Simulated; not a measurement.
## Li2O with phosphorus replacing O: field gradients at two levels of theory

Cell: a supercell of Li2O (antifluorite type, Fm-3m) built from a computed structure from the Materials Project (it need not be an observed phase), with the ions relaxed around the defect (PBE).

```cif
data_structure
_symmetry_space_group_name_H-M 'P 1'
_symmetry_Int_Tables_number 1
_cell_length_a 6.5813
_cell_length_b 6.5813
_cell_length_c 6.5813
_cell_angle_alpha 60.000
_cell_angle_beta 60.000
_cell_angle_gamma 60.000
_cell_volume 201.57
loop_
_atom_site_label
_atom_site_type_symbol
_atom_site_fract_x
_atom_site_fract_y
_atom_site_fract_z
_atom_site_occupancy
Li1 Li 0.37678 0.37678 0.37678 1
Li2 Li 0.37678 0.37678 0.86966 1
Li3 Li 0.37678 0.86966 0.37678 1
Li4 Li 0.40321 0.86560 0.86560 1
Li5 Li 0.86966 0.37678 0.37678 1
Li6 Li 0.86560 0.40321 0.86560 1
Li7 Li 0.86560 0.86560 0.40321 1
Li8 Li 0.86560 0.86560 0.86560 1
Li9 Li 0.13440 0.13440 0.13440 1
Li10 Li 0.13440 0.13440 0.59679 1
Li11 Li 0.13440 0.59679 0.13440 1
Li12 Li 0.13034 0.62322 0.62322 1
Li13 Li 0.59679 0.13440 0.13440 1
Li14 Li 0.62322 0.13034 0.62322 1
Li15 Li 0.62322 0.62322 0.13034 1
Li16 Li 0.62322 0.62322 0.62322 1
P17 P 0.00000 0.00000 0.00000 1
O18 O 0.00000 0.00000 0.50000 1
O19 O 0.00000 0.50000 0.00000 1
O20 O 0.00000 0.50000 0.50000 1
O21 O 0.50000 0.00000 0.00000 1
O22 O 0.50000 0.00000 0.50000 1
O23 O 0.50000 0.50000 0.00000 1
O24 O 0.50000 0.50000 0.50000 1
```

Atom numbers follow the list; atoms alike are taken as one site, whose name carries the number of the first.

First run. Computed with an electronic-structure code: DFT, PBE, plane waves and PAW, scalar-relativistic, 420 eV cutoff, Γ-centred 4×4×4 k-points, Fermi–Dirac smearing 0.01 eV, cell charge -1.

```tsv
site	atom	V_zz (10²¹ V/m²)	η
Li1	1	0.044	0.00
P	17	0.00	–
O18	18	-3.44	0.29
```

Second run. The same atoms and settings, except that the functional is r2SCAN and the cutoff is 500 eV.

**Question.** Given the first result, estimate the second.

**Answer.** 

| site | atom | V_zz | η | change of V_zz |
| --- | --- | --- | --- | --- |
| Li1 | 1 | 0.048 | 0.00 | 0.00 |
| P | 17 | 0.00 | – | 0.00 |
| O18 | 18 | -3.64 | 0.27 | -0.20 |

The largest change of V_zz is on O18, from -3.44 to -3.64. In per cent, |V_zz| changes by +6 on O (all sites that start above 0.5). Other sites with |V_zz| of 0.02 or less aren't listed.

The defect repeats with the cell of 24 atoms, so it feels its images: sites between two images don't show the values beside a lone defect, and zeros or small values of η there can come from the images' arrangement. The relaxation keeps the site symmetry m-3m of the start, so the impurity can't leave its site; a start off the site could end lower. A uniform background compensates the cell's charge.

Timing: of two timed runs behind this (inputs of 24 atoms), the shorter took 25 s of wall time and the longer 35 s, on one thread of Intel Xeon Platinum 8488C (Sapphire Rapids). Launch command: `dft run input.yaml --threads 1 --pin off --max-ram 2560MiB --backend cpu --events-out ev --progress --plain --runs-dir out`. The hosts were shared, and the program was a development build.
